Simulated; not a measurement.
Structure: Na2CO3 (C2/m) from a database of computed structures, at its r2SCAN minimum. The symmetry is C2/m (No. 12, monoclinic); conventional cell a = 8.811 Å, b = 5.276 Å, c = 5.951 Å, β = 103.1°, 11.23 Å³ an atom. Na is surrounded by 9 O at 2.53–2.83 Å; Na is surrounded by 6 O at 2.32–2.33 Å; Na is surrounded by 6 O at 2.28–2.39 Å; C is surrounded by 3 O at 1.29 Å; O is surrounded by 1 C at 1.29 Å and 5 Na at 2.32–2.70 Å; O is surrounded by 1 C at 1.29 Å and 5 Na at 2.28–2.83 Å.

4 runs of a PAW code on this cell differ in the functional (and in the settings that go with it). Levels are in eV from each run's valence top; v1 is the last filled band, c1 the first empty one.

Run A, mean stress -0.3 GPa (compression positive):

| point | v4 | v3 | v2 | v1 | c1 | c2 |
| --- | --- | --- | --- | --- | --- | --- |
| Γ | -1.61 | -1.51 | -0.07 | -0.05 | 6.77 | 8.42 |
| C | -1.46 | -1.30 | -0.65 | -0.40 | 8.22 | 8.48 |
| Y₂ | -1.55 | -1.11 | -0.49 | -0.33 | 7.91 | 8.35 |
| M₂ | -1.50 | -1.32 | -0.53 | -0.28 | 7.96 | 8.14 |
| D | -1.60 | -1.53 | -0.57 | -0.46 | 8.35 | 8.44 |
| A | -1.47 | -1.22 | -0.16 | 0.00 | 7.80 | 8.19 |

Run B, mean stress +4.2 GPa (compression positive):

| point | v4 | v3 | v2 | v1 | c1 | c2 |
| --- | --- | --- | --- | --- | --- | --- |
| Γ | -1.69 | -1.56 | -0.07 | -0.05 | 4.18 | 5.53 |
| C | -1.55 | -1.45 | -0.61 | -0.39 | 5.36 | 5.57 |
| Y₂ | -1.68 | -1.27 | -0.47 | -0.31 | 5.10 | 5.47 |
| M₂ | -1.63 | -1.45 | -0.50 | -0.26 | 5.13 | 5.33 |
| D | -1.69 | -1.63 | -0.55 | -0.44 | 5.47 | 5.56 |
| A | -1.49 | -1.38 | -0.16 | 0.00 | 5.02 | 5.39 |

Run C, mean stress -0.2 GPa (compression positive):

| point | v4 | v3 | v2 | v1 | c1 | c2 |
| --- | --- | --- | --- | --- | --- | --- |
| Γ | -1.61 | -1.51 | -0.07 | -0.05 | 6.01 | 7.62 |
| C | -1.46 | -1.30 | -0.64 | -0.40 | 7.43 | 7.69 |
| Y₂ | -1.55 | -1.12 | -0.49 | -0.32 | 7.12 | 7.56 |
| M₂ | -1.50 | -1.32 | -0.52 | -0.28 | 7.17 | 7.36 |
| D | -1.60 | -1.53 | -0.57 | -0.45 | 7.56 | 7.65 |
| A | -1.47 | -1.22 | -0.16 | 0.00 | 7.02 | 7.41 |

Run D, mean stress 0.0 GPa (compression positive):

| point | v4 | v3 | v2 | v1 | c1 | c2 |
| --- | --- | --- | --- | --- | --- | --- |
| Γ | -1.67 | -1.56 | -0.07 | -0.05 | 4.84 | 6.22 |
| C | -1.54 | -1.43 | -0.62 | -0.39 | 6.04 | 6.29 |
| Y₂ | -1.67 | -1.25 | -0.47 | -0.31 | 5.76 | 6.19 |
| M₂ | -1.63 | -1.43 | -0.50 | -0.27 | 5.80 | 6.01 |
| D | -1.68 | -1.62 | -0.56 | -0.44 | 6.16 | 6.25 |
| A | -1.49 | -1.36 | -0.16 | 0.00 | 5.72 | 6.15 |

**Question.** Match the runs to PBE, r2SCAN, HSE06, PBE0.

**Answer.** A is PBE0, B is PBE, C is HSE06, D is r2SCAN. In order of the gap: PBE 4.18, r2SCAN 4.84, HSE06 6.01, PBE0 6.77 eV.

(Simulation; spin polarisation is off.)

The stress of a hybrid is loosely converged in these runs.

The meshes of the hybrids are coarse, so their gaps aren't converged to the digits shown.

Wall-clock times with 12 atoms in the input: PBE band structure, 16 s; r2SCAN single point, 18 s; r2SCAN relaxation, 76 s; PBE relaxation, 1.9 min; HSE06 single point, 3.2 min; PBE0 single point, 3.7 min. They ran on one NVIDIA H100 GPU, with 2 threads of AMD EPYC 7R13 (Zen 3). This isn't a like-for-like benchmark. The hosts were shared, so the times are rough. The program was a development build.
